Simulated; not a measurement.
**Calculated gradients around a point defect for ZnS with Rb replacing Zn**

Defect: Rb replacing Zn, cell charge -1, 32 atoms; a supercell of ZnS (space group P6_3mc) built from an entry of the Crystallography Open Database (COD), with the ions relaxed around the defect (PBE).

Space group P3m1 (No. 156); a = 7.6454, c = 12.5200 Å, γ = 120.00°.

| site | Wyckoff | site symmetry | x | y | z |
| --- | --- | --- | --- | --- | --- |
| Rb | 1a | 3m. | 0.0000 | 0.0000 | 0.0496 |
| Zn2 | 3d | .m. | 0.9921 | 0.4961 | 0.9863 |
| Zn5 | 1a | 3m. | 0.0000 | 0.0000 | 0.4800 |
| Zn6 | 3d | .m. | 0.9970 | 0.4985 | 0.5033 |
| Zn9 | 3d | .m. | 0.1755 | 0.3511 | 0.2579 |
| Zn11 | 1c | 3m. | 0.6667 | 0.3333 | 0.2462 |
| Zn13 | 3d | .m. | 0.3298 | 0.1649 | 0.7416 |
| Zn14 | 1b | 3m. | 0.3333 | 0.6667 | 0.7478 |
| S17 | 1a | 3m. | 0.0000 | 0.0000 | 0.2715 |
| S18 | 3d | .m. | 0.0006 | 0.5003 | 0.1805 |
| S21 | 1a | 3m. | 0.0000 | 0.0000 | 0.6739 |
| S22 | 3d | .m. | 0.0011 | 0.5005 | 0.6852 |
| S25 | 3d | .m. | 0.1750 | 0.3499 | 0.4442 |
| S27 | 1c | 3m. | 0.6667 | 0.3333 | 0.4345 |
| S29 | 3d | .m. | 0.3515 | 0.1758 | 0.9215 |
| S30 | 1b | 3m. | 0.3333 | 0.6667 | 0.9350 |

One atom of each set is listed.

The numbers come from a DFT calculation (PBE, plane waves and PAW, scalar-relativistic, 420 eV cutoff, Γ-centred 3×3×2 k-points, Fermi–Dirac smearing 0.01 eV, cell charge -1).

V_zz is the principal component of the electric field gradient with the largest magnitude, η = (V_xx − V_yy)/V_zz and C_Q = eQV_zz/h.

Moments used: Q(85Rb) = 276.0 mb; Q(33S) = -69.40 mb; Q(67Zn) = 122.0 mb.

The last gradient column comes from a run on the pure host: its own cell of 8 atoms at the same lattice, PBE, 10×10×3 k-points, ions relaxed with PBE. Small differences can come from the two k-meshes.

Q: List the sites by distance from the defect with their parameters.

A: The run is not spin-polarised.

| site | atoms alike | distance (Å) | V_zz (10²¹ V/m²) | η | C_Q (MHz) | V_zz (η) in the pure host |
| --- | --- | --- | --- | --- | --- | --- |
| Rb | 1 | 0.00 | -9.42 | 0.00 | -62.9 | Zn 0.15 (0.00) |
| S17 | 1 | 2.78 | -9.97 | 0.00 | 16.7 | 0.11 (0.00) |
| S29 | 3 | 2.83 | -12.24 | 0.06 | 20.5 | 0.18 (0.00) |
| Zn9 | 3 | 3.49 | -2.43 | 0.25 | -7.16 | -0.007 (0.00) |
| Zn2 | 3 | 3.90 | 5.00 | 0.22 | 14.7 | 0.15 (0.00) |
| S18 | 3 | 4.16 | -1.10 | 0.90 | 1.85 | 0.11 (0.00) |
| S27 | 1 | 6.54 | 0.92 | 0.00 | -1.55 | 0.18 (0.00) |
| Zn6 | 3 | 6.85 | -1.04 | 0.52 | -3.08 | 0.15 (0.00) |

The nearest sites are listed, then the nearest (where missing) and the farthest of each element: 8 of 16 sites, with |V_zz| up to 3.26 on the others.

Against the pure host, among the host's own atoms, the gradient tensor moves most on S29 at 2.83 Å, by 12.18 along its most changed direction (V_zz from 0.18 to -12.24, now along another axis); on Zn6, the farthest listed (6.85 Å), it moves by 1.18. On S29 the largest value lies along another axis than in the host, so the two V_zz can't be compared directly. On S17 and Zn6 the defect's part outweighs the host's, and V_zz turns sign along the same axis.

The impurity has 4 S at 2.78–2.83 Å. It stands 0.6 Å off the host's site.

The defect repeats with the cell of 32 atoms, so it feels its images. Zn2, S18, S27 and Zn6 lie about as near to a second image as to the first, so V_zz and η there (zeros too) aren't those beside a lone defect. The relaxation keeps the site symmetry 3m of the start, so the impurity can move only along its axis; a start off the site could end lower. A uniform background compensates the cell's charge. Without spin–orbit coupling (the program notes it for Rb) the gradients can shift by some per cent, and by up to a factor of two, as the program warns. Where η is near 1 the sign of V_zz means little.

Of two timed runs behind this (inputs of 8 to 32 atoms), the shorter needed 65 s of wall time and the longer 6.4 min, on one thread of Arm Neoverse N1 or Intel Xeon Platinum 8488C (Sapphire Rapids). Launch command: `dft run input.yaml --threads 1 --pin off --max-ram 3072MiB --backend cpu --events-out ev --progress --plain --runs-dir out`. The machines were shared, and the program was a development build.
